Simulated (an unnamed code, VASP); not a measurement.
# One calculation of MgSb, two programs

Contents of INCAR:

```
SYSTEM = MgSb
PREC     = Accurate       ! precision mode
ENCUT    = 520            ! plane-wave cutoff, eV
EDIFF    = 1E-6           ! SCF threshold, eV
ISMEAR   = 0              ! smearing method
SIGMA    = 0.15           ! smearing width, eV
LREAL    = .False.        ! projectors in reciprocal space
LASPH    = .True.         ! aspherical terms in the spheres
NELM     = 100            ! most SCF steps
ALGO     = Normal         ! electronic algorithm
ISIF     = 2              ! what is computed and relaxed
LWAVE    = .False.        ! write WAVECAR
LCHARG   = .True.         ! write CHGCAR
GGA      = PE             ! functional
LELF     = .True.         ! ELF
LVHAR    = .True.       
NBANDS   = 10             ! bands
```

Contents of KPOINTS:

```
Automatic mesh
0
Gamma
  15 15 12
  0 0 0
```

Contents of POSCAR:

```
MgSb
1.0
    3.4006614003      0.0000000000      0.0000000000
   -1.7003307002      2.9450591623      0.0000000000
    0.0000000000      0.0000000000      4.3380520000
Mg Sb
1 1
Direct
    0.0000000000      0.0000000000      0.0000000000
    0.6666666667      0.3333333333      0.5000000000
```

Input for the unnamed code:

```yaml
crystal:
  lattice:
    - [3.4006614003, 0.0, 0.0]
    - [-1.7003307002, 2.9450591623, 0.0]
    - [0.0, 0.0, 4.338052]
  atoms:
    - { symbol: Mg, position: [0.0, 0.0, 0.0] }
    - { symbol: Sb, position: [0.6666666667, 0.3333333333, 0.5] }
basis:
  ecutwfc: 420
kpoints:
  mp_grid: { grid: [15, 15, 12] }
hamiltonian:
  xc: pbe
scf:
  occupations: { method: gaussian, width: 0.15 }
output:
  forces: true
  stress: true
  eigenvalues: true
```

Change from the starting cell: strain -0.080 along x and y, +0.000 along z, atoms carried along.

Alike in both runs: task single point; functional PBE; k mesh 15 × 15 × 12; occupations gaussian, width 0.15 eV; no spin polarisation.

|  | VASP | unnamed code |
| --- | --- | --- |
| version | VASP 6.6.1 | unnamed code |
| potentials or method | VASP PAW PBE potentials, release 64 (Mg, Sb) | scalar-relativistic, plane waves, PAW |
| plane-wave cutoff (eV) | 520 | 420 |
| valence electrons in the cell | 7 | 25 |

VASP gave:

- gap on the k mesh at the Fermi level (eV): none
- pressure (GPa): 9.2
- largest component of the traceless stress (GPa): 0.08

**Question.** Which values does the unnamed code return?

**Answer.** gap on the k mesh at the Fermi level (eV): none; pressure (GPa): 9.1; largest component of the traceless stress (GPa): 0.04.

A gap of «none» marks a metal or a gap that the smearing closes. The two sets of potentials don't hold the same shells in valence.

Spin-orbit coupling is left out, which matters for the levels of Sb.
